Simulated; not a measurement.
# ZrGe2: a relaxation

Aim: relax the cell and atoms of ZrGe2.

Program: an electronic-structure code. Level of theory: DFT PBEsol, scalar-relativistic, plane waves, PAW. These are calculated values, not measurements.

2 further runs of the same task are left out: 1 that didn't finish, 1 set aside as unsound or not needed.

### 1 The starting structure

Symmetry: Cmcm, No. 63, orthorhombic system. Conventional cell: a = 3.789 Å, b = 14.975 Å, c = 3.761 Å, α = 90.00°, β = 90.00°, γ = 90.00°. Zr (site symmetry m2m) has 10 Ge at 2.76 to 3.11 Å as nearest neighbours. Around Ge (site symmetry m2m) lie 4 Ge at 2.67 Å and 4 Zr at 2.86 to 2.87 Å. Around Ge (site symmetry m2m) lie 2 Ge at 2.58 Å and 4 Zr at 2.76 Å.

Coordinates:

```
Zr Ge
1.0
     1.89465   -7.48750    0.00000
     1.89465    7.48750    0.00000
     0.00000    0.00000    3.76060
Zr Ge
2 4
Direct
  0.89400 0.10600 0.75000
  0.10600 0.89400 0.25000
  0.25000 0.75000 0.75000
  0.75000 0.25000 0.25000
  0.55900 0.44100 0.75000
  0.44100 0.55900 0.25000
```

The structure comes from the Crystallography Open Database.

### 2 Probe: one point at the start

input.yaml reads:

```yaml
crystal:
  lattice:
    - [1.89465, -7.4875, 0.0]
    - [1.89465, 7.4875, 0.0]
    - [0.0, 0.0, 3.7606]
  atoms:
    - { symbol: Zr, position: [0.894, 0.106, 0.75] }
    - { symbol: Zr, position: [0.106, 0.894, 0.25] }
    - { symbol: Ge, position: [0.25, 0.75, 0.75] }
    - { symbol: Ge, position: [0.75, 0.25, 0.25] }
    - { symbol: Ge, position: [0.559, 0.441, 0.75] }
    - { symbol: Ge, position: [0.441, 0.559, 0.25] }
basis:
  ecutwfc: 420
kpoints:
  mp_grid: { grid: [6, 6, 6] }
hamiltonian:
  xc: pbesol
scf:
  occupations: { method: gaussian, width: 0.1 }
output:
  forces: true
  stress: true
  eigenvalues: true
```

On the command line:

```
$ dft run input.yaml --threads 1 --pin off --max-ram 2560MiB --backend cpu --events-out ev --progress --plain --runs-dir out
```

The log of the run (excerpt; [...] marks lines left out):

```text
[...]
SCF converged after 7 iterations
Free energy (F): -25275.468597 eV
[...]
E sigma→0 (E₀):  -25275.465431 eV
Entropy (-TS):   -0.006333 eV (-1.056 meV/atom)
Fermi energy:    14.335598 eV
[...]
--- Forces (eV/Å), atoms counted from 1 ---
  atom   1  Zr     0.00000000    -0.25671639    -0.00000000
  atom   2  Zr     0.00000000     0.25671639     0.00000000
  atom   3  Ge     0.00000000     0.02600814     0.00000000
  atom   4  Ge     0.00000000    -0.02600814    -0.00000000
  atom   5  Ge     0.00000000    -0.03639028     0.00000000
  atom   6  Ge     0.00000000     0.03639028    -0.00000000
[...]
--- Stress (GPa, compression-positive) ---
        0.654719       0.000000       0.000000
        0.000000      -0.320276      -0.000000
        0.000000      -0.000000      -0.397800
  P = ⅓ Tr σ = -0.0211 GPa (-0.211 kbar)
--- Band table (eV; the first three rows and the last of 52) ---
[...]
```

Wall time 8.2 s (1 thread of Intel Xeon 6975P-C (Granite Rapids), shared host); peak memory 0.54 GiB.

The probe gives pressure 0.0 GPa, largest force 0.26 eV/Å, gap on this mesh none (metal). By this gap the next run takes a mesh of 10×10×10.

(Continued in part 2 of 2.)
